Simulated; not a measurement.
Perturbing CaSiO₃

Base: a structure deposited in the COD, ions relaxed with PBE at fixed cell.

```xyz
30
Lattice="6.6501 0.0000 0.0000 1.5945 6.5044 0.0000 1.0594 3.0805 8.7093" Properties=species:S:1:pos:R:3 pbc="T T T"
Ca    6.1089    4.9212    0.0023
Ca    3.1951    4.6636    8.7070
Ca    5.6424    7.0214    2.9229
Ca    3.6616    2.5635    5.7864
Ca    6.8628    2.8264    3.0648
Ca    2.4412    6.7585    5.6445
Si    4.1180    4.0271    2.6275
Si    5.1860    5.5577    6.0818
Si    2.6947    4.7679    0.1359
Si    6.6093    4.8170    8.5734
Si    2.3543    6.3497    2.5675
Si    6.9497    3.2352    6.1418
O     4.4173    2.7267    3.5234
O     4.8867    6.8581    5.1859
O     5.5118    4.7892    2.2963
O     3.7922    4.7957    6.4130
O     3.3392    3.6227    1.1977
O     5.9648    5.9622    7.5116
O     2.7529    7.0561    7.8766
O     6.5511    2.5288    0.8327
O     4.9088    8.7537    8.1859
O     4.3952    0.8311    0.5235
O     1.7201    5.6749    1.1832
O     7.5839    3.9100    7.5262
O     7.8974    6.9875    3.5531
O     1.4066    2.5974    5.1562
O     1.8680    0.9747    2.2408
O     7.4360    8.6102    6.4685
O     3.0402    5.0597    3.3872
O     6.2638    4.5252    5.3221
```

Sites (sets of like atoms) are named by element and the number of their first atom in this list.

Level of theory: DFT, PBE, plane waves and PAW, scalar-relativistic, 420 eV cutoff, Γ-centred 4×4×3 k-points, Fermi–Dirac smearing 0.02 eV.

Gradients in 10²¹ V/m², for some of the sites:

```csv
site,atoms,V_zz base,η base,V_zz variant,η variant
Ca1,1,3.42,0.67,3.32,0.61
Ca4,4,2.26,0.74,2.29,0.80
Ca6,6,-4.17,0.95,-4.26,0.87
Si8,8,3.20,0.63,3.19,0.62
Si12,12,3.11,0.42,3.44,0.60
O14,14,4.18,0.36,4.15,0.35
O16,16,4.53,0.27,4.53,0.26
O18,18,7.22,0.73,7.20,0.74
O19,19,4.56,0.25,4.56,0.26
O22,22,4.57,0.04,4.58,0.02
O24,24,7.12,0.83,7.14,0.80
O26,26,3.77,0.43,3.71,0.42
O28,28,4.31,0.19,3.53,0.23
O30,30,6.93,0.68,6.97,0.66
```

(1) Which change was made?
A. volume scaled by 0.97, ions at fixed fractional positions
B. x and y stretched by 2 %, ions at fixed fractional positions
C. atom 28 (O) moved by 0.05 Å along (0.000, 0.050, 0.000) Å
D. volume scaled by 1.03, ions at fixed fractional positions

Answers

(1) C. It leaves 30 symmetry-distinct sites where the base has 15, which no other option does. The largest change of V_zz is on O28, from 4.31 to 3.53. In per cent, |V_zz| changes by -3 to +2 on Ca, 0 to +11 on Si, -18 to +1 on O (all sites that start above 0.5). Where |V_zz| stays above 0.1, η moves most on Si12, from 0.42 to 0.60. The table leaves out 16 of the 30 sites, with |V_zz| up to 7.23; their tensors move by 0.04 at most along any direction. The statements above cover all sites.

For the variant: The atoms aren't relaxed after the move (largest force 1.3 eV/Å).

Timing: 5 timed runs behind this (inputs of 30 atoms) took 1.9 to 7.1 min of wall time each (median 2.6 min), on one thread of Arm Neoverse V2. Launch command: `dft run input.yaml --threads 1 --pin off --max-ram 3072MiB --backend cpu --events-out ev --progress --plain --runs-dir out`. The hosts were shared with other jobs. The program was a development build.
